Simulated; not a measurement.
Al: the effect of functional

The system is Al.

```
CELL_PARAMETERS angstrom
2.75504 0.00000 0.00000
-1.37752 2.38594 0.00000
0.00000 0.00000 4.76750
ATOMIC_POSITIONS crystal
Al 0.33333 0.66667 0.25000
Al 0.66667 0.33333 0.75000
```

This isn't the form of Al at room conditions, which is fcc.

The cell isn't the ideal one: volume scaled by 0.94.

Alike in all runs:

| Quantity | Value |
| --- | --- |
| Program | unnamed code |
| Task | single point |
| Potentials or basis | all-electron LAPW, scalar-relativistic |
| Cutoff | 148 eV (chosen from the basis error) |
| Basis error allowed | 0.001 eV/atom |
| k mesh | 11 × 11 × 6 |
| Occupations | fermi-dirac, width 0.05 eV |
| Spin | no spin polarisation |

```csv
functional,pressure (GPa)
LDA,?
PBEsol,3.9
r2SCAN,2.7
```

Task: What does the run with functional LDA give?

Result: Pressure 1.8 GPa.

Wall times with 2 atoms in the input: PBEsol single point, 3.7 s; r2SCAN single point, 4.2 s; LDA single point, 6.2 s. They ran on one thread of Intel Xeon at 2.7 GHz. Each time covers all that its run computed. The hosts were shared with other jobs. The program was a development build.
